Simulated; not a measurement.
# HfB2: a single-point run

The task is a single-point run on HfB2. The structure is shown as the input types it.

Method: DFT, PBE, all-electron PAW with datasets made for the crystal, scalar-relativistic.

1 further run of the same task is left out (it didn't finish).

## 1. The structure to begin with

Symmetry: P6/mmm, No. 191, hexagonal system. The conventional cell has a = 3.140 Å, b = 3.140 Å, c = 3.480 Å, α = 90.00°, β = 90.00°, γ = 120.00°. Hf (site symmetry 6/mmm) has 12 B at 2.51 Å as nearest neighbours. B (site symmetry -6m2) is surrounded by 3 B at 1.81 Å and 6 Hf at 2.51 Å.

Coordinates:

```cif
data_structure
_symmetry_space_group_name_H-M 'P 1'
_symmetry_Int_Tables_number 1
_cell_length_a 3.1400
_cell_length_b 3.1400
_cell_length_c 3.4800
_cell_angle_alpha 90.000
_cell_angle_beta 90.000
_cell_angle_gamma 120.000
_cell_volume 29.71
loop_
_atom_site_label
_atom_site_type_symbol
_atom_site_fract_x
_atom_site_fract_y
_atom_site_fract_z
_atom_site_occupancy
Hf1 Hf 0.00000 0.00000 0.00000 1
B1 B 0.33333 0.66667 0.50000 1
B2 B 0.66667 0.33333 0.50000 1
```

## 2. Input and run

The input, input.yaml:

```yaml
crystal:
  lattice:
    - [3.1400001005, 0.0, 0.0]
    - [-1.5700000503, 2.7193198549, 0.0]
    - [0.0, 0.0, 3.48]
  atoms:
    - { symbol: Hf, position: [0.0, 0.0, 0.0] }
    - { symbol: B, position: [0.3333333333, 0.6666666667, 0.5] }
    - { symbol: B, position: [0.6666666667, 0.3333333333, 0.5] }
kpoints:
  mp_grid: { grid: [15, 14, 13] }
  band_path:
    path:
      - [0.0, 0.0, 0.0]
      - [0.5, 0.0, 0.0]
      - [0.3333333333, 0.3333333333, 0.0]
      - [0.0, 0.0, 0.0]
      - [0.0, 0.0, 0.5]
      - [0.5, 0.0, 0.5]
      - [0.3333333333, 0.3333333333, 0.5]
      - [0.0, 0.0, 0.5]
      - [0.5, 0.0, 0.5]
    npoints: 8
scf:
  occupations: { method: fermi_dirac, width: 0.03 }
  max_iter: 50
hamiltonian:
  xc: pbe
  pseudopotentials: { kind: all_electron, datasets: crystal }
output:
  forces: true
  stress: true
  eigenvalues: true
  efg: { contact_densities: true }
```

Launch:

```sh
dft run input.yaml --threads 1 --pin off --max-ram 4096MiB --backend cpu --events-out ev --progress --plain --runs-dir out
```

What happens when this is run?

The program finished normally, with warnings (crystal datasets made, gradients without spin orbit, symmetry narrowed by mesh). Its log warns: «crystal.symmetry: narrowed to the stabiliser of the k-point mesh — unitary ops 24 → 4; excluded 20 operations that carry a point of the 15×14×13 mesh (shift [0, 0 ...»

The suspect setting: kpoints.mp_grid.grid is [15, 14, 13]. The risk: uneven k-mesh. The run converged, but that does not make its result sound.

Run again and compare: set kpoints.mp_grid.grid to [15, 15, 12].

Time and hardware: of two timed runs behind this (inputs of 3 atoms), the shorter took 46 s of wall time and the longer 2.7 min, on one thread of Arm Neoverse V1. The hosts were shared, so the times are rough. The program was a development build.
